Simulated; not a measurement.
CoF₂: do energies and stresses tell the same story?

The calculation used DFT PBE, scalar-relativistic, plane waves, PAW.

Cutoff 420 eV; k points 8×8×12 on the computed 6-atom cell (Γ-centred); Gaussian smearing, width 0.02 eV; collinear spin from starting moments 2.82 2.82 0.13 0.13 0.13 0.13 μB.

Relaxed cell: P4_2/mnm, a = 4.717 Å, b = 4.717 Å, c = 3.239 Å, α = 90.00°, β = 90.00°, γ = 90.00°, 6 atoms in the primitive cell.

Energies at zero smearing and pressures from the stress tensor, at volumes with shape and atoms relaxed:
```csv
V (Å³/atom),E − E(first) (meV/atom),P (GPa)
10.568,0.00,17.11
10.928,-32.16,11.69
11.289,-53.13,7.12
11.649,-64.63,3.24
12.009,-68.14,-0.02
12.370,-64.93,-2.77
12.730,-56.11,-5.03
13.210,-37.52,-7.24
```

Task: Check P = −dE/dV between neighbouring volumes, and get the bulk modulus from the pressures alone.

Result: With 1 eV/Å³ = 160.2 GPa:
```
middle V (Å³/atom)  −ΔE/ΔV (GPa) mean P (GPa)
            10.748        14.301        14.400
            11.109         9.324         9.404
            11.469         5.117         5.180
            11.829         1.558         1.613
            12.189        -1.426        -1.395
            12.550        -3.922        -3.902
            12.970        -6.199        -6.137
```

The two differ by 0.10 GPa at most. The mean of two end pressures misses the average over a step by about ΔV² P″/12, up to 0.08 GPa here; with that taken off 0.02 GPa remains. Around V = 12.009 Å³/atom, the two neighbours give B = −V ΔP/ΔV = 12.009 × 6.02 / 0.721 = 100.3 GPa, against B0 = 98.3 GPa from the Birch–Murnaghan fit of the energies.

The run saw a state lower than the one given here. Moments started parallel, and an antiferromagnetic order may lie lower.

Only this magnetic start was tried.

Cost: 9 runs of about 11 core-minutes in all, on AMD EPYC 9R45 (Zen 5) (shared hosts).